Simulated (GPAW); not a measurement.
Runs of GPAW 26.7.0 on TiB2. The structure is hexagonal, space group P6/mmm (No. 191). The conventional cell has a = 3.029 Å, b = 3.029 Å, c = 3.228 Å, α = 90.00°, β = 90.00°, γ = 120.00°. Around Ti (site symmetry 6/mmm) lie 12 B at 2.38 Å. B (site symmetry -6m2) is surrounded by 3 B at 1.75 Å. 

```csv
task,level,potentials or basis,cell,k mesh,cutoff (eV),smearing,optimizer,fmax,max steps,k mesh for the DOS,dos width,mesh quality,gap on the mesh (eV),pressure (GPa),relaxed volume (Å³/atom)
relaxation of cell and atoms,PBEsol+D3,"PAW data sets generated in the run's folder for this functional, pw",relaxed,7 × 7 × 6,800,fermi-dirac 0.05 eV,BFGS,0.01 eV/Å,40,-,-,not flagged,none,0.0,(a)
electron localisation function,PBEint,"PAW data sets generated in the run's folder for this functional, pw",as given,6 × 6 × 5,680,fermi-dirac 0.01 eV,-,-,-,-,-,coarse,none,-2.4,-
relaxation of cell and atoms,PBEsol+D3(BJ),"PAW data sets generated in the run's folder for this functional, pw",relaxed,7 × 7 × 6,800,fermi-dirac 0.05 eV,BFGS,0.02 eV/Å,100,-,-,not flagged,none,-0.1,8.16
density of states,revPBE+D3,"the program's PAW data sets (release 1.2.1) made for this functional, pw",as given,6 × 6 × 5,680,fermi-dirac 0.01 eV,-,-,-,9 × 9 × 7,0.05 eV,coarse,none,-7.5,-
Fermi surface,PBEint,"PAW data sets generated in the run's folder for this functional, pw",as given,6 × 6 × 5,680,fermi-dirac 0.01 eV,-,-,-,-,-,coarse,none,-2.4,-
```

Alike in all rows: no spin polarisation.

Fill in the values left out.

(a) 8.24.

Caveats: some runs use coarse meshes; pairwise dispersion overbinds metals, which lowers pressure and volume (some runs); the cutoff is short for stress and forces, so pressures can be off by a GPa or more (some runs); the real-space grid changes only in steps as the cell moves (some runs).

A gap of «none» marks a metal or a gap under the smearing width.

Runs at the PBE level aren't shown here.

Time and hardware: 5 timed runs behind this took 9.2 to 63 s of wall time each (median 20 s), on one thread of Arm Neoverse V2. Among them: PBEsol+D3 cell relaxation, 60 s; PBEsol+D3(BJ) cell relaxation, 63 s. This isn't a like-for-like benchmark. The hosts were shared, so the times are rough.
